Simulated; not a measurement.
Crystal: YSi2.

```
Y Si
1.0
     3.85000    0.00000    0.00000
    -1.92500    3.33420    0.00000
     0.00000    0.00000    4.14000
Y Si
1 2
Direct
  0.00000 0.00000 0.00000
  0.66667 0.33333 0.50000
  0.33333 0.66667 0.50000
```

- Program: an electronic-structure code
- Task: relaxation of cell and atoms
- Functional: PBEsol
- Potentials or basis: built-in PAW
- Cutoff: 420 eV (not typed: the program's choice for these potentials)
- k mesh: 8 × 8 × 7
- Occupations: fermi-dirac, width 0.05 eV
- Spin: no spin polarisation

At the start: volume 17.71 Å³/atom.

How do energy, volume and symmetry change on relaxing?

It ends after 8 steps and the volume is 18.54 Å³/atom (+4.6 %); space group P6/mmm (No. 191, to 0.05 Å).

The path:
```csv
step,energy change (eV),largest force (eV/Å),volume (Å³)
1,0.0000,0.0000,53.14
2,-0.1914,0.0000,53.79
3,-0.2208,0.0000,55.83
4,-0.2268,0.0000,55.57
5,-0.2269,0.0000,55.58
6,-0.2282,0.0000,55.58
7,-0.2282,0.0000,55.61
8,-0.2282,0.0000,55.61
```

Final structure:
```yaml
crystal:
  lattice:
    - [4.06439, 0.00000, 0.00000]
    - [-2.03219, 3.51986, 0.00000]
    - [0.00000, 0.00000, 3.88705]
  atoms:
    - { symbol: Y, position: [0.00000, 0.00000, 0.00000] }
    - { symbol: Si, position: [0.66667, 0.33333, 0.50000] }
    - { symbol: Si, position: [0.33333, 0.66667, 0.50000] }
```

Caveat: the plane-wave basis is chosen anew once the cell has moved, so the energies of steps on either side of that aren't comparable; the PAW data sets come from PBE, with cores solved anew for the run's functional, which leaves a small shift of forces and pressure.

Cost: the PBEsol cell relaxation behind this (3 atoms in its input) took 9.9 s of wall time on 2 threads of Arm Neoverse V1, with a peak memory of 0.34 GiB. Command: `dft run input.yaml --threads 2 --pin off --max-ram 5632MiB --backend cpu --events-out ev --progress --plain --runs-dir out`. The host was shared, and the program was a development build.
